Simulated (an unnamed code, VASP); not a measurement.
# YNi5 in two plane-wave programs, part 3 of 3

Aim: how closely do two programs agree when they are given the same cell, functional and k mesh? The structure shown comes from an earlier run, which isn't shown and may have moved the atoms alone.

VASP 6.6.1 and the unnamed code.

So far: Starting point; the unnamed code: elastic constants, LDA; VASP: elastic constants, LDA.

**4. Comparison**

Known differences besides the potentials themselves: the data sets hold 101 valence electrons in the unnamed code (on its default PAW (the set named soft_2) files) and 61 in VASP; the cutoff is 420 eV in the unnamed code and 600 eV in VASP; VASP's log shows a relativistic correction to its local exchange, the unnamed code's none; VASP takes each elastic constant from one size of strain, the unnamed code from those that its log lists. Total energies have different zeros and are not compared.

Compared:

```
 quantity  unnamed  VASP  difference
C11 (GPa)   285.5  281.1     +1.58 %
C22 (GPa)   285.5  281.1     +1.58 %
C33 (GPa)   342.8  338.4     +1.30 %
C12 (GPa)   138.3  137.4     +0.62 %
C13 (GPa)   129.1  126.8     +1.82 %
C23 (GPa)   129.1  126.8     +1.82 %
C44 (GPa)    88.7   86.7     +2.31 %
C55 (GPa)    88.7   86.7     +2.31 %
C66 (GPa)    73.6   71.8     +2.51 %
```

**5. Summary of results**

| Quantity | Value |
| --- | --- |
| difference in C66 (elastic constants, LDA) | 2.5 % |

What this shows: The difference in C66 is 2.5 % (elastic constants, LDA), within the 5 % picked in this series as the mark of a large difference. The data sets hold unlike numbers of valence electrons (101 in the unnamed code and 61 in VASP), so part of the differences may come from the potentials. How closely two codes agree says nothing of how well the functional describes the real material.

What the underlying runs cost (LDA, YNi5, 6 atoms, k-mesh 6×6×6), on shared hosts:

| program | run | cutoff | hardware | wall time |
| --- | --- | --- | --- | --- |
| VASP | finite displacements and strains | 600 eV | 2 MPI ranks of Intel Xeon 6975P-C (Granite Rapids) | not given |
| unnamed code | elastic constants | 420 eV | 8 threads of Arm Neoverse V1 | 44 s |

[Lines on the potential files, build, host, timing and source positions are cut from VASP's logs without a mark.]

[Logs are printed without paths, hosts, clocks, repeated set-up lines and the standing remarks that a program may print on its own settings, such as how far it seeks lower states.]

[Hosts, paths, dates, database ids (printed as entryN), source tags and the programs' standing remarks are cut or masked in the printed files.]

[VASP runs that did not converge can be left out without a line of their own.]
